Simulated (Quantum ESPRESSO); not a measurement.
# LaN (P4/nmm) in Quantum ESPRESSO: notebook, part 4 of 4

Quantum ESPRESSO 7.5. Earlier steps stand in the parts before.

## 6. Phonons, vdW-DF-cx

pw.in

```
&CONTROL
  calculation = 'scf'
  prefix = 'pwscf'
  outdir = './tmp'
  pseudo_dir = './pseudo'
  tprnfor = .true.
  tstress = .true.
  disk_io = 'low'
/
&SYSTEM
  ibrav = 0
  celldm(1) = 8
  nat = 4
  ntyp = 2
  ecutwfc = 45
  ecutrho = 360
  nbnd = 24
  input_dft = 'vdw-df-cx'
  occupations = 'smearing'
  smearing = 'fd'
  degauss = 0.00367493
/
&ELECTRONS
  conv_thr = 8d-10
  electron_maxstep = 120
  mixing_beta = 0.5
/
ATOMIC_SPECIES
La   138.9055 la_pbe_v1.uspp.F.UPF
N     14.0070 n_pbe_v1.2.uspp.F.UPF
CELL_PARAMETERS alat
  1.0531644475940   0.0000000000000   0.0000000000000
  0.0000000000000   1.0531644475940   0.0000000000000
  0.0000000000000   0.0000000000000   0.8872521630302
ATOMIC_POSITIONS crystal
La     0.0000000000    0.5000000000    0.7385100000
La     0.5000000000    0.0000000000    0.2614900000
N      0.0000000000    0.0000000000    0.0000000000
N      0.5000000000    0.5000000000    0.0000000000
K_POINTS automatic
4 4 6 1 1 1
```

relax.in

```
&CONTROL
  calculation = 'vc-relax'
  prefix = 'pwscf'
  outdir = './tmp'
  pseudo_dir = './pseudo'
  tprnfor = .true.
  tstress = .true.
  disk_io = 'low'
  nstep = 40
  forc_conv_thr = 0.0001
  etot_conv_thr = 1d-06
/
&SYSTEM
  ibrav = 0
  celldm(1) = 8
  nat = 4
  ntyp = 2
  ecutwfc = 45
  ecutrho = 360
  nbnd = 24
  input_dft = 'vdw-df-cx'
  occupations = 'smearing'
  smearing = 'fd'
  degauss = 0.00367493
/
&ELECTRONS
  conv_thr = 8d-10
  electron_maxstep = 120
  mixing_beta = 0.5
/
&IONS
  ion_dynamics = 'bfgs'
/
&CELL
  cell_dynamics = 'bfgs'
  press = 0
  press_conv_thr = 0.2
/
ATOMIC_SPECIES
La   138.9055 la_pbe_v1.uspp.F.UPF
N     14.0070 n_pbe_v1.2.uspp.F.UPF
CELL_PARAMETERS alat
  1.0531644475940   0.0000000000000   0.0000000000000
  0.0000000000000   1.0531644475940   0.0000000000000
  0.0000000000000   0.0000000000000   0.8872521630302
ATOMIC_POSITIONS crystal
La     0.0000000000    0.5000000000    0.7385100000
La     0.5000000000    0.0000000000    0.2614900000
N      0.0000000000    0.0000000000    0.0000000000
N      0.5000000000    0.5000000000    0.0000000000
K_POINTS automatic
4 4 6 1 1 1
```

gamma.in

```
&CONTROL
  calculation = 'bands'
  prefix = 'pwscf'
  outdir = './tmp'
  pseudo_dir = './pseudo'
  disk_io = 'low'
  verbosity = 'high'
/
&SYSTEM
  ibrav = 0
  celldm(1) = 8
  nat = 4
  ntyp = 2
  ecutwfc = 45
  ecutrho = 360
  nbnd = 24
  input_dft = 'vdw-df-cx'
  occupations = 'smearing'
  smearing = 'fd'
  degauss = 0.00367493
/
&ELECTRONS
  conv_thr = 1d-08
  electron_maxstep = 120
  mixing_beta = 0.5
  diago_full_acc = .true.
  startingwfc = 'random'
/
ATOMIC_SPECIES
La   138.9055 la_pbe_v1.uspp.F.UPF
N     14.0070 n_pbe_v1.2.uspp.F.UPF
CELL_PARAMETERS alat
  1.0426301473678   0.0000000000000   0.0000000000000
  0.0000000000000   1.0426301473678   0.0000000000000
  0.0000000000000   0.0000000000000   0.8454586353011
ATOMIC_POSITIONS crystal
La     0.0000000000    0.5000000000    0.7180252760
La     0.5000000000    0.0000000000    0.2819747240
N      0.0000000000    0.0000000000    0.0000000000
N      0.5000000000    0.5000000000    0.0000000000
K_POINTS crystal
1
0.0 0.0 0.0 1
```

scf2.in

```
&CONTROL
  calculation = 'scf'
  prefix = 'pwscf'
  outdir = './tmp'
  pseudo_dir = './pseudo'
  tprnfor = .true.
  tstress = .true.
  disk_io = 'low'
/
&SYSTEM
  ibrav = 0
  celldm(1) = 8
  nat = 4
  ntyp = 2
  ecutwfc = 45
  ecutrho = 360
  nbnd = 24
  input_dft = 'vdw-df-cx'
  occupations = 'fixed'
/
&ELECTRONS
  conv_thr = 1d-13
  electron_maxstep = 120
  mixing_beta = 0.5
  startingpot = 'file'
/
ATOMIC_SPECIES
La   138.9055 la_pbe_v1.uspp.F.UPF
N     14.0070 n_pbe_v1.2.uspp.F.UPF
CELL_PARAMETERS alat
  1.0426301473678   0.0000000000000   0.0000000000000
  0.0000000000000   1.0426301473678   0.0000000000000
  0.0000000000000   0.0000000000000   0.8454586353011
ATOMIC_POSITIONS crystal
La     0.0000000000    0.5000000000    0.7180252760
La     0.5000000000    0.0000000000    0.2819747240
N      0.0000000000    0.0000000000    0.0000000000
N      0.5000000000    0.5000000000    0.0000000000
K_POINTS automatic
4 4 6 1 1 1
```

ph.in

```
phonons of LaN
&INPUTPH
  prefix = 'pwscf'
  outdir = './tmp'
  tr2_ph = 1d-18
  fildyn = 'dyn'
  niter_ph = 90
  alpha_mix(1) = 0.7
  epsil = True
/
0.0000000000 0.0000000000 0.0000000000
```

dynmat.in

```
&INPUT
  fildyn = 'dyn'
  asr = 'crystal'
  lperm = .true.
  filout = 'dynmat.disp'
  fileig = 'dynmat.eig'
/
```

dynmat_lo.in

```
&INPUT
  fildyn = 'dyn'
  asr = 'crystal'
  filout = 'dynmat_lo.disp'
  fileig = 'dynmat_lo.eig'
  q(1) = 0
  q(2) = 0
  q(3) = 1
/
```

Potentials or basis: GBRV 1.5 PBE.

On the command line:

```
$ OMP_NUM_THREADS=1 mpirun -n 4 pw.x -nk 2 -in pw.in > pw.out
$ OMP_NUM_THREADS=1 mpirun -n 4 pw.x -nk 2 -in relax.in > relax.out
$ OMP_NUM_THREADS=1 mpirun -n 4 pw.x -in gamma.in > gamma.out
$ OMP_NUM_THREADS=1 mpirun -n 4 pw.x -nk 2 -in scf2.in > scf2.out
$ OMP_NUM_THREADS=1 mpirun -n 4 ph.x -nk 2 -in ph.in > ph.out
$ OMP_NUM_THREADS=1 mpirun -n 1 dynmat.x -in dynmat.in > dynmat.out
$ OMP_NUM_THREADS=1 mpirun -n 1 dynmat.x -in dynmat_lo.in > dynmat_lo.out
```

pw.out:

```text
This program is part of the open-source Quantum ESPRESSO suite
     for quantum simulation of materials; please cite
         "P. Giannozzi et al., J. Phys.:Condens. Matter 21 395502 (2009);
         "P. Giannozzi et al., J. Phys.:Condens. Matter 29 465901 (2017);
         "P. Giannozzi et al., J. Chem. Phys. 152 154105 (2020);
     in publications or presentations arising from this work. More details at

     IMPORTANT: XC functional enforced from input :
     Exchange-correlation= VDW-DF-CX
                           (   1   4  27   0   1   0   0)
     Any further DFT definition will be discarded
     Please, verify this is what you really want

     Message from routine setup:
     using ibrav=0 with symmetry is DISCOURAGED, use correct ibrav instead

     K-points division:     npool     =       2
     Subspace diagonalization in iterative solution of the eigenvalue problem:
     a serial algorithm will be used

     --------------------
     sticks:   dense  smooth     PW     G-vecs:    dense   smooth      PW
     Min        1012     502    146                29048    10256    1606
     Max        1013     503    147                29051    10259    1607
     Sum        2025    1005    293                58099    20515    3213

     Using Slab Decomposition

     bravais-lattice index     =            0
     lattice parameter (alat)  =       8.0000  a.u.
     unit-cell volume          =     503.8594 (a.u.)^3
     number of atoms/cell      =            4
     number of atomic types    =            2
     number of electrons       =        32.00
     number of Kohn-Sham states=           24
[... 189 lines left out ...]
     c_bands:  1 eigenvalues not converged
     ethr =  7.33E-06,  avg # of iterations =  8.1

     negative rho (up, down):  9.357E-02 0.000E+00

     total energy              =    -245.12652878 Ry
     estimated scf accuracy    <       0.00039866 Ry
[... 55 lines left out ...]
     iteration # 15     ecut=    45.00 Ry     beta= 0.50
     Davidson diagonalization with overlap
     ethr =  2.68E-11,  avg # of iterations =  4.0

     negative rho (up, down):  9.378E-02 0.000E+00

     End of self-consistent calculation

          k = 0.1187 0.1187 0.0939 (  2569 PWs)   bands (ev):

   -19.6378 -19.3162  -4.0535  -3.8248  -3.5853  -3.0390  -2.6545  -2.6446
     0.1085   0.8599   9.2709  10.2891  10.5632  10.7467  10.9236  11.7968
    13.9809  14.1722  14.7512  14.9569  15.2438  15.7653  15.8806  15.9084
[... 45 lines left out ...]
   -19.4048 -19.3895  -4.5340  -4.2873  -3.8710  -3.4104  -3.2534  -3.0470
     1.7473   1.8120   9.4141   9.8806  10.2328  10.6117  11.0084  11.4671
    14.7326  14.8477  14.9104  15.4402  15.8455  15.8632  15.9366  16.0125

     the Fermi energy is    12.7942 ev

!    total energy              =    -245.12651996 Ry
     estimated scf accuracy    <          3.3E-10 Ry
     smearing contrib. (-TS)   =      -0.00000000 Ry
     internal energy E=F+TS    =    -245.12651996 Ry

     The total energy is F=E-TS. E is the sum of the following terms:
     one-electron contribution =      -2.24672220 Ry
     hartree contribution      =      20.92185301 Ry
     xc contribution           =    -108.88026641 Ry
     ewald contribution        =    -154.92138435 Ry

     convergence has been achieved in  15 iterations

     negative rho (up, down):  9.378E-02 0.000E+00

     Forces acting on atoms (cartesian axes, Ry/au):

     atom    1 type  1   force =     0.00000000    0.00000000   -0.00127541
     atom    2 type  1   force =     0.00000000    0.00000000    0.00127541
     atom    3 type  2   force =     0.00000000    0.00000000    0.00000000
     atom    4 type  2   force =     0.00000000    0.00000000    0.00000000

     Total force =     0.001804     Total SCF correction =     0.000008

     Computing stress (Cartesian axis) and pressure

     negative rho (up, down):  9.378E-02 0.000E+00
          total   stress  (Ry/bohr**3)                   (kbar)     P=      -29.71
  -0.00018917   0.00000000   0.00000000          -27.83        0.00        0.00
   0.00000000  -0.00018917   0.00000000            0.00      -27.83        0.00
   0.00000000   0.00000000  -0.00022755            0.00        0.00      -33.47

=------------------------------------------------------------------------------=
   JOB DONE.
=------------------------------------------------------------------------------=
```

relax.out:

```text
This program is part of the open-source Quantum ESPRESSO suite
     for quantum simulation of materials; please cite
         "P. Giannozzi et al., J. Phys.:Condens. Matter 21 395502 (2009);
         "P. Giannozzi et al., J. Phys.:Condens. Matter 29 465901 (2017);
         "P. Giannozzi et al., J. Chem. Phys. 152 154105 (2020);
[... 425 lines left out ...]
   0.00000000   0.00000134   0.00000000            0.00        0.20        0.00
   0.00000000   0.00000000   0.00000217            0.00        0.00        0.32

=------------------------------------------------------------------------------=
   JOB DONE.
=------------------------------------------------------------------------------=
```

gamma.out:

```text
This program is part of the open-source Quantum ESPRESSO suite
     for quantum simulation of materials; please cite
         "P. Giannozzi et al., J. Phys.:Condens. Matter 21 395502 (2009);
         "P. Giannozzi et al., J. Phys.:Condens. Matter 29 465901 (2017);
         "P. Giannozzi et al., J. Chem. Phys. 152 154105 (2020);
[... 338 lines left out ...]
     0.6110   1.3892  10.0208  11.7829  11.7829  11.9355  12.7755  12.7755
    14.2465  15.1640  15.7023  16.2071  16.6451  16.7069  16.7069  16.9925

=------------------------------------------------------------------------------=
   JOB DONE.
=------------------------------------------------------------------------------=
```

Run time: 6.3 min. Hardware: 4 MPI ranks of Intel Xeon 6975P-C (Granite Rapids), shared host; peak memory 0.88 GiB.

Results:

```
Free energy                                             : -3335.1722 eV
Relaxed volume                                          : 17.43 Å³/atom
Relaxed cell                                            : a = 4.414 Å, b = 4.414 Å, c = 3.579 Å, α = 90.00°, β = 90.00°, γ = 90.00°
Space group after relaxing (to 0.05 Å)                  : P4/nmm (No. 129)
Pressure after relaxing                                 : 0.0 GPa
Electronic dielectric tensor (diagonal)                 : 11.33, 11.33, 8.00
Born charges (mean of the diagonal)                     : La +4.11; N -4.19 e
Highest phonon frequency at Γ, LO-TO splitting left out : 428 cm⁻¹
Static dielectric tensor (diagonal)                     : 46.01, 46.01, 15.67
```

The path:
```tsv
step	energy change (eV)	largest force (eV/Å)	pressure (GPa)	volume (Å³)
1	0.0000	0.0328	-2.97	74.66
2	-0.0158	0.2069	-1.39	73.54
3	-0.0272	0.3405	0.22	72.16
4	-0.0368	0.3482	1.00	71.10
5	-0.0470	0.2697	1.26	70.19
6	-0.0558	0.0727	0.81	69.38
7	-0.0569	0.0058	0.22	69.59
8	-0.0570	0.0093	0.00	69.72
9	-0.0570	0.0072	-0.01	69.73
10	-0.0570	0.0027	-0.01	69.73
11	-0.0570	0.0001	0.00	69.73
```

Final structure:
```yaml
crystal:
  lattice:
    - [4.41389, 0.00000, 0.00000]
    - [0.00000, 4.41389, 0.00000]
    - [0.00000, 0.00000, 3.57918]
  atoms:
    - { symbol: La, position: [0.00000, 0.50000, 0.71803] }
    - { symbol: La, position: [0.50000, 0.00000, 0.28197] }
    - { symbol: N, position: [0.00000, 0.00000, 0.00000] }
    - { symbol: N, position: [0.50000, 0.50000, 0.00000] }
```

Levels at points of the mesh, in eV from the valence-band top:
```csv
k point,band 12,band 13,band 14,band 15,band 16,band 17,band 18,band 19,band 20,band 21
"(0.12, 0.12, 0.08)",-1.59,-1.28,-1.02,-0.86,0.00,1.89,2.63,2.90,3.18,3.49
```

Phonon frequencies in cm⁻¹ (negative: imaginary):
```tsv
q point	frequencies
(0.000, 0.000, 0.000)	2 2 6 156 156 156 220 274 274 334 428 428
```

Electronic dielectric tensor:
```
11.33  0.00  0.00
 0.00 11.33  0.00
 0.00  0.00  8.00
```

Born effective charge tensors (e):
atom 1, La
```
4.78 0.00 0.00
0.00 4.78 0.00
0.00 0.00 2.77
```
atom 2, La
```
4.78 0.00 0.00
0.00 4.78 0.00
0.00 0.00 2.77
```
atom 3, N
```
-4.90  0.00  0.00
 0.00 -4.90  0.00
 0.00  0.00 -2.78
```
atom 4, N
```
-4.90  0.00  0.00
 0.00 -4.90  0.00
 0.00  0.00 -2.78
```

Optical modes at Γ, degenerate ones joined, polar ones without the macroscopic field:
```csv
cm⁻¹,components,symmetry,active in,"IR intensity, summed ((D/Å)²/amu)"
156,1,A1g,Raman,0.00
156,2,Eg,Raman,0.00
220,1,B1g,Raman,0.00
274,2,Eu,IR,169.89
334,1,A2u,IR,27.91
428,2,Eg,Raman,0.00
```

Zone-centre frequencies without and with the macroscopic field along z (cm⁻¹):
```csv
,optical modes in rising order
without,156 156 156 220 274 274 334 428 428
with the field,156 156 156 220 274 274 428 428 467
```

Static dielectric tensor, electrons and zone-centre modes:
```
46.01  0.00  0.00
 0.00 46.01  0.00
 0.00  0.00 15.67
```

Caveat: the mesh is thin for the dielectric tensor, Born charges and intensities, which usually come out too large; the potentials were made for another functional, which shifts forces and pressure; the Born charges break their sum rule by 0.17 e, a sign of too thin a mesh.

## 7. The runs side by side

```tsv
level	potentials or basis	form of the LDA correlation	pressure (GPa)
LDA	GBRV 1.5 LDA	PZ81	0.0
PW91	GBRV 1.5 PBE	-	0.0
AM05	GBRV 1.5 PBE	-	0.0
WC	GBRV 1.5 PBE	-	0.0
vdW-DF-cx	GBRV 1.5 PBE	-	0.0
```

Alike in all rows: task phonons; no spin polarisation; cell relaxed; k mesh 4 × 4 × 6, shifted; cutoff (eV) 612; smearing fermi-dirac 0.05 eV.

Caveats: the potentials were made for another functional, which shifts forces and pressure (some runs).

Total energies depend on the potentials used, so only differences within one code and one set of settings carry meaning.
